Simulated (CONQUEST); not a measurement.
Crystal: MnS.

```
Mn S
1.0
     3.49801    0.00000    0.00000
     0.00000    3.49801    0.00000
     0.00000    0.00000    4.94693
Mn S
2 2
Direct
  0.00000 0.00000 0.00000
  0.50000 0.50000 0.50000
  0.00000 0.50000 0.25000
  0.50000 0.00000 0.75000
```

The cell is a database's computed one.

* Program: CONQUEST 1.3
* Task: single point
* Functional: PBE
* Potentials or basis: PseudoDojo NC PBE, DZP, grid cutoff 150 Ha
* k mesh: 6 × 6 × 5
* Occupations: fermi-dirac, width 0.05 eV
* Spin: collinear spin, ferromagnetic start
* Starting moments: [4.0, 4.0, 0.0, 0.0] μB

On this cell: pressure 5.4 GPa; largest force zero by symmetry; net moment 0.57 μB per cell; site moments Mn +0.30; S -0.01 μB; band gap on the k mesh none (metal or under the smearing width).

The same run follows on a disturbed copy (atoms moved at random, drawn with an rms of 0.05 Å):

```
Mn S
1.0
     3.49801    0.00000    0.00000
     0.00000    3.49801    0.00000
     0.00000    0.00000    4.94693
Mn S
2 2
Direct
  0.00124 0.00361 0.99988
  0.50124 0.50361 0.49988
  0.49210 0.99750 0.72960
  0.99210 0.49750 0.22960
```

Question: What changes?

Answer: The energy (extrapolated to zero smearing) moves by +44.7 meV/atom; pressure 6.5 GPa; largest force 1.632 eV/Å; net moment 0.56 μB per cell; site moments Mn +0.30; S -0.02 μB; band gap on the k mesh none (metal or under the smearing width).

Forces in eV/Å, atoms in the order of the input:
```
Mn  -0.313 -0.435 -1.535
Mn  -0.313 -0.435 -1.535
S    0.314  0.444  1.539
S    0.314  0.444  1.538
```

Caveats: the moment fell far below its start of 4 μB, so a state of higher moment may lie lower in energy; the basis of atomic orbitals isn't converged, which shifts pressures, moduli and gaps; semilocal functionals often make such compounds metallic where correlation or magnetic order opens a gap, which also shifts bond lengths; the box holds several primitive cells, so bands are folded and the points are those of the box's own zone (some runs).

Timing: of two timed runs behind this (PBE single point), the shorter took 7.7 min of wall time and the longer 13 min, on one thread of Intel Xeon Platinum 8259CL (Skylake/Cascade Lake). Launch command: `Conquest`. The hosts were shared with other jobs.
